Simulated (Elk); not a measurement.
The cell is COD entry 1527646, as deposited and not checked against the literature; nothing was relaxed.

A run on ErN: DFT, AM05, all-electron APW+lo, Dirac cores, scalar-relativistic bands (Elk 11.2.3 with local patches). The input:

```
tasks
  0
  110
  115
  15
  195

xctype
  30

rgkmax
  8.0

gmaxvr
  16.0

lmaxapw
  10

lmaxo
  7

lmaxi
  3

nrmtscf
  2.0

nempty
  8

epspot
  1e-06

epsengy
  1e-05

maxscl
  120

hmaxvr
  6.0

lradstp
  4

swidth
  0.001

reducebf
  0.5

spinpol
  .true.

tforce
  .true.

sppath
  './'

avec
  0.00000000000 4.58079061240 4.58079061240
  4.58079061240 0.00000000000 4.58079061240
  4.58079061240 4.58079061240 0.00000000000

atoms
  2
  'Er.in'
  1
  0.000000000000 0.000000000000 0.000000000000   0.000 0.000 -0.500
  'N.in'
  1
  0.500000000000 0.500000000000 0.500000000000   0.000 0.000 0.000

ngridk
  12 12 12
```

Sphere radii set in the species files: N 1.65, Er 2.56 bohr.

Messages:

```
Error(init0): requested spin-polarised run with spin-unpolarised
 exchange-correlation functional
```

Question: Did this run give a result to trust?

Answer: No result was made: Error(init0): requested spin-polarised run with spin-unpolarised exchange-correlation functional.

Time and hardware: the Elk run behind this (2 atoms in its input) lasted 0.05 s of wall time on one thread (processor not recorded). The command was `OMP_NUM_THREADS=1 elk`.
